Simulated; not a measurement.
# RbBr: the effect of functional

RbBr:

```
Rb Br
1.0
     0.00000    3.42700    3.42700
     3.42700    0.00000    3.42700
     3.42700    3.42700    0.00000
Rb Br
1 1
Cartesian
  0.0000 0.0000 0.0000
  3.4270 3.4270 3.4270
```

Alike in all runs:

| Property | Result |
| --- | --- |
| Program | unnamed code |
| Task | band structure |
| Potentials or basis | all-electron LAPW, scalar-relativistic |
| Cutoff | 119 eV (chosen from the basis error) |
| Basis error allowed | 0.001 eV/atom |
| k mesh | 7 × 7 × 7 |
| Occupations | fermi-dirac, width 0.05 eV |
| Spin | no spin polarisation |

| functional | gap on the mesh (eV) | pressure (GPa) |
| --- | --- | --- |
| PBEsol | ? | ? |
| LDA | 3.95 | -1.2 |
| r2SCAN | 4.97 | 0.5 |

Question: What does the run with functional PBEsol give?

Answer: gap on the mesh 4.21 eV; pressure -0.1 GPa.

Run times: 3 timed runs behind this (inputs of 2 atoms) needed 6.9 to 9.8 s of wall time each, on one thread of Arm Neoverse V1. The hosts were shared, so the times are rough. The program was a development build.
